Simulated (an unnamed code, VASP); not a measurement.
**One calculation of CuO (Tenorite), two programs**

Contents of INCAR:

```
SYSTEM = CuO
ALGO = Normal
EDIFF = 1E-7
ENCUT = 520
ISIF = 2
ISMEAR = -1
LASPH = .True.
LCHARG = .False.
LREAL = .False.
LWAVE = .False.
NBANDS = 25
NELM = 100
PREC = Accurate
SIGMA = 0.05
```

Contents of KPOINTS:

```
k-points
0
Gamma
  10 10 5
  0 0 0
```

The input POSCAR:

```
CuO
1.0
    2.3446500000     -1.7134000000      0.0000000000
    2.3446500000      1.7134000000      0.0000000000
   -0.8605543552      0.0000000000      5.0594363927
Cu O
2 2
Direct
    0.4968000000      0.0032000000      0.5000000000
    0.0032000000      0.4968000000      0.0000000000
    0.4056000000      0.5714000000      0.7537000000
    0.5714000000      0.4056000000      0.2537000000
```

The input input.yaml:

```yaml
crystal:
  lattice:
    - [2.34465, -1.7134, 0.0]
    - [2.34465, 1.7134, 0.0]
    - [-0.8605543552, 0.0, 5.0594363927]
  atoms:
    - { symbol: Cu, position: [0.4968, 0.0032, 0.5] }
    - { symbol: Cu, position: [0.0032, 0.4968, 0.0] }
    - { symbol: O, position: [0.4056, 0.5714, 0.7537] }
    - { symbol: O, position: [0.5714, 0.4056, 0.2537] }
kpoints:
  mp_grid: { grid: [10, 10, 5] }
scf:
  occupations: { method: fermi_dirac, width: 0.05 }
hamiltonian:
  xc: lda
  pseudopotentials: { kind: all_electron, lapw: { basis_error: 0.002 } }
output:
  forces: true
  stress: true
  eigenvalues: true
```

Alike in both runs: task single point; functional LDA; k mesh 10 × 10 × 5; occupations fermi-dirac, width 0.05 eV; no spin polarisation.

|  | VASP | unnamed code |
| --- | --- | --- |
| version | VASP 6.6.1 | unnamed code |
| potentials or method | VASP PAW LDA potentials, release 64 (Cu, O) | all-electron LAPW, scalar-relativistic |
| plane-wave cutoff (eV) | 520 | see its input |

|  | VASP | unnamed code | unnamed code less VASP |
| --- | --- | --- | --- |
| gap on the k mesh at the Fermi level (eV) | none | none | - |
| pressure (GPa) | -8.8 | -9.4 | -0.65 |
| largest component of the traceless stress (GPa) | 3.29 | 3.61 | +0.321 |
| rms of the force components (eV/Å) | 0.428 | 0.425 | -0.0034 |

Atom by atom the forces differ by 0.019 eV/Å (rms over components). A gap of «none» marks a metal or a gap that the smearing closes. The unnamed code ran all-electron here, so the differences hold the error of VASP's frozen core and of both bases.

Caveats: the run has no spin polarisation; semilocal functionals often make such compounds metallic where correlation or magnetic order opens a gap, which also shifts bond lengths.

Cost of the runs:

- unnamed code: 104 s of wall time on 2 threads of an AMD EPYC 7R43 (Zen 3), started by `dft run input.yaml --threads 2 --pin off --max-ram 6144MiB --backend cpu --events-out ev --progress --plain --runs-dir out`.

Each time is that of a single run on a shared host, so it is rough. A run may also have computed things that aren't shown. The unnamed code was a development build.
